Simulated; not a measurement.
A plane-wave DFT run (scalar-relativistic PAW potentials unless the input names others): input and command.

```yaml
crystal:
  lattice:
    - [0.0, 2.2973258794, 2.2973258794]
    - [2.2973258794, 0.0, 2.2973258794]
    - [2.2973258794, 2.2973258794, 0.0]
  atoms:
    - { symbol: Zr, position: [0.0, 0.0, 0.0] }
    - { symbol: "N", position: [0.5326466526, 0.4020600421, 0.4673533474] }
kpoints:
  mp_grid: { grid: [22, 22, 22] }
hamiltonian:
  xc: r2scan
  dispersion: d3bj
scf:
  occupations: { method: tetrahedron }
output:
  forces: true
  eigenvalues: true
  stress: true
```

```bash
dft run input.yaml --threads 2 --pin off --max-ram 5120MiB --backend cpu --events-out ev --progress --plain --runs-dir out
```

Abridged log:
```
Warning: output.forces, output.stress, relax.cell or npt_langevin: where a Kohn–Sham band that disperses or a degenerate level is filled in part under the method tetrahedron, the forces or the stress that this run publishes need not agree with its energy (scf.occupations.method in the input reference, under Limitations); prefer a smearing scheme for the forces or the stress
Warning: the engine holds no damping parameters fitted to this dispersion correction and functional, so the run takes those fitted to r2scan beside the three-body term, which d3bj leaves out (hamiltonian.dispersion, under Limitations)
Basis set: ecut = 500 eV, 609 PW (Γ), exchange–correlation on 96×96×96 points (64 copies of the dense FFT grid, shifted against one another)
Bands: 13, of which v1, the nominal top of the filled ones, is band 9 counted from 1 (8 counted from 0)
Symmetry: 2 space group operations
k-points: 2796 of 10648 (time reversal used)
SCF iter   1: F=—  HF=-4583.461546 eV  |F-HF|=—  |Δ(HF+E_count)|=         —  Δρ=1.07e-2  dr2=2.89e-2  dr2_τ=1.30e-1  ethr=1.77e-3  ⟨swp⟩=6.0  Hψ=188140  notcnv=0
SCF iter   2: F=—  HF=-4583.536696 eV  |F-HF|=—  |Δ(HF+E_count)|=   7.51e-2  Δρ=6.91e-3  dr2=1.00e-2  dr2_τ=4.04e-4  ethr=1.70e-4  ⟨swp⟩=2.0  Hψ=83123  notcnv=0  defer=757
SCF iter   3: F=—  HF=-4583.536313 eV  |F-HF|=—  |Δ(HF+E_count)|=   3.82e-4  Δρ=2.79e-3  dr2=2.14e-3  dr2_τ=1.53e-4  ethr=5.90e-5  ⟨swp⟩=2.3  Hψ=62229  notcnv=0  defer=757
SCF iter   4: F=—  HF=-4583.535981 eV  |F-HF|=—  |Δ(HF+E_count)|=   3.33e-4  Δρ=9.70e-4  dr2=2.35e-4  dr2_τ=5.05e-5  ethr=1.26e-5  ⟨swp⟩=2.0  Hψ=59980  notcnv=0  defer=757
SCF iter   5: F=—  HF=-4583.535927 eV  |F-HF|=—  |Δ(HF+E_count)|=   5.31e-5  Δρ=3.31e-4  dr2=2.80e-5  dr2_τ=5.83e-7  ethr=1.38e-6  ⟨swp⟩=2.3  Hψ=56280  notcnv=0  defer=757
SCF iter   6: F=—  HF=-4583.535923 eV  |F-HF|=—  |Δ(HF+E_count)|=   4.59e-6  Δρ=1.25e-4  dr2=4.48e-6  dr2_τ=1.16e-7  ethr=1.65e-7  ⟨swp⟩=2.3  Hψ=57156  notcnv=0  defer=757
SCF iter   7: F=—  HF=-4583.535922 eV  |F-HF|=—  |Δ(HF+E_count)|=   1.27e-6  Δρ=3.88e-5  dr2=4.49e-7  dr2_τ=1.57e-8  ethr=2.64e-8  ⟨swp⟩=2.1  Hψ=55726  notcnv=0  defer=757
SCF iter   8: F=-4583.535921 eV  HF=-4583.535921 eV  |F-HF|=7.97e-10  |Δ(HF+E_count)|=   3.89e-7  Δρ=1.79e-6  dr2=3.48e-10  dr2_τ=1.20e-10  ethr=5.88e-10  ⟨swp⟩=5.5  Hψ=132822  notcnv=0
SCF 1 converged in 8 iterations: F = -4583.535921 eV  dr2 = 3.48e-10
SCF converged after 8 iterations
Stability not checked: this state was not tested for a lower state beside it, because cold or Methfessel-Paxton smearing, or corrected tetrahedra, fill the levels in a way that the test cannot read (fill_not_monotonic; see scf.lower_state_search)
Free energy (F): -4583.535921 eV
Harris-Foulkes:  -4583.535921 eV  (|F-HF|=7.97e-10)
Internal energy: -4583.535921 eV  (E = F + TS)
E sigma→0 (E₀):  -4583.535921 eV
Fermi energy:    17.716759 eV
  E_disp       = -0.402497  (pairwise vdW)
--- Forces (eV/Å), atoms counted from 1 ---
  atom   1  Zr    -3.34659183     0.00000000    -1.38648354
  atom   2  N      3.34660575     0.00000000     1.38648750
--- Stress (GPa, compression-positive) ---
       24.431029       0.000000      -2.545086
        0.000000      -2.187646       0.000000
       -2.545086       0.000000       3.680219
  P = ⅓ Tr σ = 8.6412 GPa (86.412 kbar)
```

Apart from outputs and empty bands, the input differs from a reference run on usual settings in scf.occupations.width: 0.15 → not typed; scf.occupations.method: "gaussian" → "tetrahedron"; hamiltonian.xc: "pbe" → "r2scan"; hamiltonian.dispersion: not typed → "d3bj"; basis.ecutwfc: 420 → not typed. The reference, at the same geometry (not necessarily relaxed), gave pressure 12.70 GPa, largest force 3.538 eV/Å, no gap on the mesh. This run converged in 8 SCF iterations (reference: 6) with a total energy on another zero, pressure 8.64 GPa, largest force 3.622 eV/Å, no gap on the mesh.

The run took 81 s on 2 threads of Intel(R) Xeon(R) Processor @ 2.70GHz, on a shared host, peak memory 1.6 GiB.